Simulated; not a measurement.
Bulk crystal (TiC) after relaxation:

```xyz
2
Lattice="0.0000 2.1467 2.1467 2.1467 0.0000 2.1467 2.1467 2.1467 0.0000" Properties=species:S:1:pos:R:3 pbc="T T T"
Ti    0.0000    0.0000    0.0000
C     2.1467    2.1467    2.1467
```

Miller indices refer to the conventional cell of Fm-3m (No. 225), a = 4.293 Å, b = 4.293 Å, c = 4.293 Å, α = 90.00°, β = 90.00°, γ = 90.00°.

The (210) slab of 12 planes, 10.6 Å thick with 15 Å of vacuum as cut; outer planes TiC (top) and TiC (bottom).

These are results of an electronic-structure code, DFT PBEsol, scalar-relativistic, plane waves, PAW, not measurements. Plane waves to 420 eV, a k mesh through Γ of 9×7×1 on the computed 24-atom cell and Gaussian smearing (0.10 eV); no spin polarisation. The cell repeats along c with a dipole correction in the vacuum.

The work function read from the bulk's Fermi level differs by 0.16 eV, so the slab's middle doesn't match the bulk reference (too thin, or relaxed to another structure or magnetic state).

With the atoms at the bulk's places:

| Item | Value |
| --- | --- |
| Surface energy (mean of both faces) | 3.47 J/m² |
| Work function | 3.90 eV |

Task: What changes when all atoms relax within this surface cell and its symmetry?

Result: The energy falls by 0.475 J/m² a face, and the largest move is 0.17 Å.

```yaml
Surface_energy_mean_of_both_faces: 3.00 J/m²
Work_function: 4.07 eV
```

| plane (bottom to top) | atoms | spacing to next, bulk (Å) | relaxed (Å) | change (%) | rumpling (Å) |
| --- | --- | --- | --- | --- | --- |
| 1 | TiC | 0.960 | 0.938 | -2.3 | 0.068 |
| 2 | TiC | 0.960 | 0.829 | -13.7 | 0.115 |
| 3 | TiC | 0.960 | 1.071 | +11.6 | 0.015 |
| 4 | TiC | 0.960 | 0.925 | -3.7 | 0.034 |
| 5 | TiC | 0.960 | 0.953 | -0.7 | 0.019 |
| 6 | TiC | 0.960 | 0.979 | +2.0 | 0.001 |
| 7 | TiC | 0.960 | 0.953 | -0.7 | 0.001 |
| 8 | TiC | 0.960 | 0.925 | -3.7 | 0.019 |
| 9 | TiC | 0.960 | 1.071 | +11.6 | 0.034 |
| 10 | TiC | 0.960 | 0.829 | -13.7 | 0.015 |
| 11 | TiC | 0.960 | 0.938 | -2.3 | 0.115 |
| 12 | TiC |  |  |  | 0.068 |

Wall times, where recorded: PBEsol cell relaxation (2 atoms), 7.1 s on one thread of Intel Xeon Platinum 8488C (Sapphire Rapids); PBEsol single point (2 runs, 2 to 24 atoms), 8.3 s to 3.5 min each on 2 threads of Arm Neoverse V2; PBEsol relaxation (24 atoms), 21 min on 2 threads of Arm Neoverse V2. Launch command of the longest: `dft run input.yaml --threads 2 --pin off --max-ram 5120MiB --backend cpu --events-out ev --progress --plain --runs-dir out`. The times give a sense of scale, and aren't a controlled comparison. The hosts were shared with other jobs. The program was a development build.
